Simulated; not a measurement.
Runs of the program on MoP. Symmetry: P-6m2, No. 187, hexagonal system. The conventional cell has a = 3.223 Å, b = 3.223 Å, c = 3.191 Å, α = 90.00°, β = 90.00°, γ = 120.00°. Mo (site symmetry -6m2) has 6 P at 2.45 Å as nearest neighbours. P (site symmetry -6m2) has 6 Mo at 2.45 Å as nearest neighbours.

```tsv
task	level	potentials or basis	spin	U	cell	k mesh	cutoff (eV)	smearing	start of the occupations	double counting	hubbard projectors	optics k mesh	broadening	basis error allowed	mesh quality	gap on the mesh (eV)	pressure (GPa)
elastic constants	PBE+D4	all-electron PAW datasets made for the crystal	off	-	as given	-	300	fermi-dirac 0.1 eV	-	-	-	-	-	-	not flagged	none	(a)
relaxation of the atoms	PBE+D3(BJ)+U	all-electron PAW datasets made for the crystal	collinear, ferromagnetic start	Mo d U = 8 eV	atoms relaxed from: atoms moved at random, drawn with an rms of 0.02 Å	8 × 8 × 6	-	methfessel-paxton 0.025 eV	auto	fll	augmentation-sphere	-	-	-	coarse	none	48.1
optical spectrum	RPBE+D3(BJ)+U	all-electron LAPW, relativistic spinors	SOC, no magnetisation	Mo d U = 6 eV	volume scaled by 1.04	8 × 8 × 6	228	fermi-dirac 0.05 eV	auto	fll	atomic	12 × 12 × 9	0.15 eV	0.002 eV/atom	coarse	none	-
single point	PBE	all-electron LAPW, scalar-relativistic	off	-	as given	6 × 6 × 5	233	fermi-dirac 0.04 eV	-	-	-	-	-	0.002 eV/atom	coarse	none	2.9
```

Problem. Estimate the missing entries.

Solution. (a) -3.3.

Caveats: some runs use coarse meshes; pairwise dispersion overbinds metals, which lowers pressure and volume (some runs); the k mesh is thin for a metal, which can move the energy by tens of meV per atom (some runs); the U is typed as a test and isn't derived for this compound (some runs); the cell is more than 3 GPa from zero pressure, which shifts response properties (some runs); the datasets are made anew for each crystal, so energies of different cells compare to about 1 meV per atom (some runs); the program listed the state as in doubt (some runs); local fields are left out (some runs).

A k mesh can miss the band edges, and rows without SOC leave out spin-orbit coupling on Mo.

A gap of «none» marks a metal or a gap under the smearing width.

The runs don't all hold the same shells in valence.

Timing: 4 timed runs behind this (inputs of 2 atoms) needed 4.3 s to 4.5 min of wall time each, on one thread of Intel Xeon 6975P-C (Granite Rapids). Of these: PBE single point, 4.3 s; PBE+D3(BJ)+U relaxation, 3.2 min; PBE+D4 elastic-constant run, 3.3 min. Launch command: `dft run input.yaml --threads 1 --pin off --max-ram 2560MiB --backend cpu --events-out ev --progress --plain --runs-dir out`. This isn't a like-for-like benchmark. The hosts were shared, so the times are rough. The program was a development build.
